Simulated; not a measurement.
Starting structure of a cell relaxation (symmetry kept):

Space group Pm-3m (No. 221). a = 3.407 Å, b = 3.407 Å, c = 3.407 Å, α = 90.00°, β = 90.00°, γ = 90.00°
```csv
atom,site,symmetry,x,y,z
Y,1b,m-3m,0.5000,0.5000,0.5000
Rh,1a,m-3m,0.0000,0.0000,0.0000
```

All numbers below come from an electronic-structure code, DFT PBE, scalar-relativistic, plane waves, PAW.

Cutoff 420 eV; k points 12×12×12 on the computed 2-atom cell (Γ-centred); Gaussian smearing, width 0.10 eV; no spin polarisation.

**Question.** What does it relax to?

**Answer.** The volume rises by 0.47 Å³/atom to 20.25 Å³/atom, and the energy falls by 3.9 meV/atom. Final structure:
```cif
data_structure
_symmetry_space_group_name_H-M 'Pm-3m'
_symmetry_Int_Tables_number 221
_cell_length_a 3.4339
_cell_length_b 3.4339
_cell_length_c 3.4339
_cell_angle_alpha 90.000
_cell_angle_beta 90.000
_cell_angle_gamma 90.000
_cell_volume 40.49
loop_
_atom_site_label
_atom_site_type_symbol
_atom_site_symmetry_multiplicity
_atom_site_Wyckoff_symbol
_atom_site_fract_x
_atom_site_fract_y
_atom_site_fract_z
_atom_site_occupancy
Y1 Y 1 b 0.50000 0.50000 0.50000 1
Rh1 Rh 1 a 0.00000 0.00000 0.00000 1
```

A run of the PBE cell relaxation behind this (2 atoms in its input) took 4.7 s on 4 threads of Arm Neoverse V1, with a peak memory of 0.39 GiB. Launch command: `dft run input.yaml --threads 4 --pin off --max-ram 11264MiB --backend cpu --events-out ev --progress --plain --runs-dir out`. The host was shared, and the program was a development build.
